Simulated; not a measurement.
This Ba2RuO4 structure is the end of a relaxation. It was relaxed at this level from a Materials Project cell.

The calculation used DFT PBE, scalar-relativistic, plane waves, PAW. Cutoff 420 eV, Γ-centred mesh, Gaussian smearing, collinear spin.

```yaml
crystal:
  lattice:
    - [-2.00169, 2.00169, 6.75622]
    - [2.00169, -2.00169, 6.75622]
    - [2.00169, 2.00169, -6.75622]
  atoms:
    - { symbol: Ba, position: [0.35468, 0.35468, 0.00000] }
    - { symbol: Ba, position: [0.64532, 0.64532, 0.00000] }
    - { symbol: Ru, position: [0.00000, 0.00000, 0.00000] }
    - { symbol: O, position: [0.15398, 0.15398, 0.00000] }
    - { symbol: O, position: [0.84602, 0.84602, 0.00000] }
    - { symbol: O, position: [0.50000, 0.00000, 0.50000] }
    - { symbol: O, position: [0.00000, 0.50000, 0.50000] }
```

The zero of energy is the elements' standard structures at the same level (O₂ as a molecule); no fitted shifts are applied.

(1) What space group does it have?

(2) What is its formation energy per atom?

(3) Is it a metal?

(4) Which magnetic moments does it keep?

Results:

(1) I4/mmm (No. 139), the K2NiF4 type. Conventional cell: a = 4.003 Å, c = 13.512 Å. Around Ba lie 9 O at 2.71–2.83 Å and 4 Ru at 3.45 Å; around Ru lie 6 O at 2.00–2.08 Å and 8 Ba at 3.45 Å; O on a site of symmetry 4mm has 1 Ru at 2.08 Å and 5 Ba at 2.71–2.83 Å; around O on a site of symmetry mmm lie 2 Ru at 2.00 Å and 4 Ba at 2.80 Å.

(2) −2.03 eV/atom. It lies below the elements, which doesn't yet make it stable against other compounds or structures.

(3) Yes, bands cross the Fermi level on the 14×14×14 mesh.

(4) 0.20 μB per atom net, the space between the atoms included; by site: Ru 0.7; O 0.1 (×2) μB.

The last run used collinear spin, a 14×14×14 mesh for its 7-atom cell and Gaussian smearing of 0.10 eV. Another magnetic order may lie lower. Symmetry constrained the relaxation, so the result can be a saddle point.

Wall-clock times with 7 atoms in the input, where recorded: PBE single point, 58 s; PBE cell relaxation, 18 min. They ran on one thread of Intel Xeon Platinum 8259CL (Skylake/Cascade Lake). Launch command: `dft run input.yaml --threads 1 --pin off --max-ram 2560MiB --backend cpu --events-out ev --progress --plain --runs-dir out`. The times give a sense of scale, and aren't a controlled comparison. The hosts were shared with other jobs. The program was a development build.
